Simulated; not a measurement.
The system is EuZn2Sb2.

```
Eu Sb Zn
1.0
     4.51087    0.00000    0.00000
    -2.25543    3.90652    0.00000
     0.00000    0.00000    7.52255
Eu Sb Zn
1 2 2
Direct
  0.00000 0.00000 0.00000
  0.33333 0.66667 0.26743
  0.66667 0.33333 0.73257
  0.33333 0.66667 0.63850
  0.66667 0.33333 0.36150
```

The cell is a database's computed one.

Alike in all runs: program unnamed; functional PBE; potentials or basis built-in PAW; cutoff 420 eV (not typed: the program's choice for these potentials); k mesh 6 × 6 × 3; occupations fermi-dirac, width 0.05 eV.

The same cell was started in several ways:

```csv
start,free energy over the lowest (meV/atom),net moment (μB),site or absolute moments (μB),gap
"collinear spin, ferromagnetic start of up to 7 μB; fixed moment 7",0.0,7.00,Eu +6.84; Sb -0.02; Zn +0.00,-
"collinear spin, ferromagnetic start of up to 5.2 μB; fixed moment 5.2",234.6,5.20,Eu +6.44; Sb -0.13; Zn -0.12,-
"collinear spin, ferromagnetic start of up to 10.5 μB; fixed moment 10.5",736.4,10.50,Eu +7.22; Sb +0.33; Zn +0.22,-
"collinear spin, ferromagnetic start of up to 14 μB; fixed moment 14",2082.9,14.00,Eu +7.51; Sb +0.69; Zn +0.45,-
"collinear spin, ferromagnetic start of up to 3.5 μB; fixed moment 3.5",658.4,3.50,Eu +6.09; Sb -0.27; Zn -0.20,-
"collinear spin, program default start; fixed moment 0",1441.0,0.00,-,-
"collinear spin, ferromagnetic start of up to 8.8 μB; fixed moment 8.8",289.5,8.80,Eu +7.05; Sb +0.16; Zn +0.11,-
"collinear spin, ferromagnetic start of up to 1.8 μB; fixed moment 1.8",914.3,1.80,Eu +2.58; Sb -0.07; Zn -0.07,-
```

All polarised runs hold their moment fixed, so the table maps the energy against it. A still lower state may exist.

Caveats: spin-orbit coupling is left out, which moves the levels of the heavy elements; the total moment is fixed, so each spin has its own Fermi level; without U or exact exchange the f levels are misplaced, which can close gaps and shift moments and volumes; a cell with one magnetic atom can't hold antiferromagnetic order, which such compounds often take (some runs).

Run times: 8 timed runs behind this (PBE single point; inputs of 5 atoms) took 10 to 27 s of wall time each (median 14 s), on 2 threads of Arm Neoverse V2. Launch command: `dft run input.yaml --threads 2 --pin off --max-ram 5632MiB --backend cpu --events-out ev --progress --plain --runs-dir out`. The hosts were shared with other jobs. The program was a development build.
